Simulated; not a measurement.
**W3N4 (Pm-3m), a vibration from a frozen displacement**

Computed with DFT PBE, scalar-relativistic, plane waves, PAW. The runs took a 420 eV cutoff, a Γ-centred 10×10×10 mesh and Gaussian smearing (0.15 eV). Spin–orbit coupling is left out, which matters for the heavy elements here. No spin polarisation. Energies are free energies at this smearing, counted from the undisturbed cell; pressure is positive in compression.

Zero of the scan (relaxed at this level; with this scan's settings it stands at -0.2 GPa; it needn't be the usual structure):

```xyz
7
Lattice="4.2161 0.0000 0.0000 0.0000 4.2161 0.0000 0.0000 0.0000 4.2161" Properties=species:S:1:pos:R:3 pbc="T T T"
W     2.1081    2.1081    0.0000
W     0.0000    2.1081    2.1081
W     2.1081    0.0000    2.1081
N     2.1081    2.1081    2.1081
N     2.1081    0.0000    0.0000
N     0.0000    2.1081    0.0000
N     0.0000    0.0000    2.1081
```

Atom 4 (N) is moved by x along the Cartesian unit vector (0.000, 0.000, 1.000); the cell and all other atoms stay fixed. The cell's volume is 74.95 Å³; the moved atoms weigh 14.007 u together and the others 593.541 u. Some rows repeat others by symmetry and weren't run.

| x (Å) | ΔE (meV/cell) | total force on the moved atoms along the move (eV/Å) | pressure (GPa) |
| --- | --- | --- | --- |
| -0.1000 | 18.90 | 0.4515 | 0.3983 |
| -0.0900 | 14.76 | 0.3792 | 0.2885 |
| -0.0800 | 11.29 | 0.3170 | 0.1905 |
| -0.0700 | 8.39 | 0.2628 | 0.1044 |
| -0.0600 | 6.01 | 0.2149 | 0.0301 |
| -0.0500 | 4.08 | 0.1721 | -0.0325 |
| -0.0400 | 2.56 | 0.1329 | -0.0833 |
| -0.0300 | 1.41 | 0.0965 | -0.1226 |
| -0.0200 | 0.62 | 0.0625 | -0.1505 |
| 0.0000 | 0.00 | 0.0000 | -0.1726 |
| 0.0200 | 0.62 | -0.0625 | -0.1505 |
| 0.0300 | 1.41 | -0.0965 | -0.1226 |
| 0.0400 | 2.56 | -0.1329 | -0.0833 |
| 0.0500 | 4.08 | -0.1721 | -0.0325 |
| 0.0600 | 6.01 | -0.2149 | 0.0301 |
| 0.0700 | 8.39 | -0.2628 | 0.1044 |
| 0.0800 | 11.29 | -0.3170 | 0.1905 |
| 0.0900 | 14.76 | -0.3792 | 0.2885 |
| 0.1000 | 18.90 | -0.4515 | 0.3983 |

Task: What frequency belongs to this motion?

Result: The force constant is k = −dF/dx = 3.125 eV/Å², from the parabola through x = -0.0200, 0 and 0.0200. In every cell the moved atoms swing against the rest, so the mass is μ = m₁m₂/(m₁ + m₂) = 13.684 u, and ν̃ = 521.5 cm⁻¹ × √(|k|/μ) = 249 cm⁻¹. The pattern needn't be a normal mode: ν̃² is then a weighted mean of the squared nonzero frequencies at the zone centre of this cell, so it lies between the lowest and the highest of them.

Task: How far does the harmonic law reach?

Result: At x = -0.100 Å, kx²/2 = 15.63 meV against the computed 18.90 meV (+21.0 %): the well stiffens in this direction at large amplitude.

In a metal these slopes depend on the k mesh and the smearing.

The body-centre nitrogen sits in a restoring well, but a soft one: 249 cm⁻¹ is low for a light atom octahedrally surrounded by tungsten, where metal-nitrogen vibrations usually lie well higher. Moving it towards one tungsten shortens that bond and stretches the opposite one. Inversion symmetry removes the cubic term, and the growing short-range repulsion on the compressed side probably supplies the positive quartic term behind the stiffening.

The pressure rises steadily with displacement in either direction, so the force constant falls as the cell expands, and steeply for so small a restoring force. This suggests that the softness comes from a near-cancellation between closed-shell repulsion, which centres the nitrogen, and W 5d–N 2p covalency, which gains from one shorter bond. Expansion weakens the repulsion faster. The scan alone can't separate these two contributions.

Cubic site symmetry makes the harmonic restoring force on this atom the same in every direction, but the stiffening needn't be. A collective distortion involving the other nitrogens or the tungsten sublattice could still lower the energy.

Cost: 10 of the runs behind this (PBE single point; inputs of 7 atoms) took 6.6 to 9.8 s of wall time each (median 7.4 s), on 2 threads of Intel Xeon 6975P-C (Granite Rapids) or Intel Xeon at 2.5 GHz (Skylake/Cascade Lake). Launch command: `dft run input.yaml --threads 2 --pin off --max-ram 5120MiB --backend cpu --events-out ev --progress --plain --runs-dir out`. The hosts were shared with other jobs. The program was a development build.
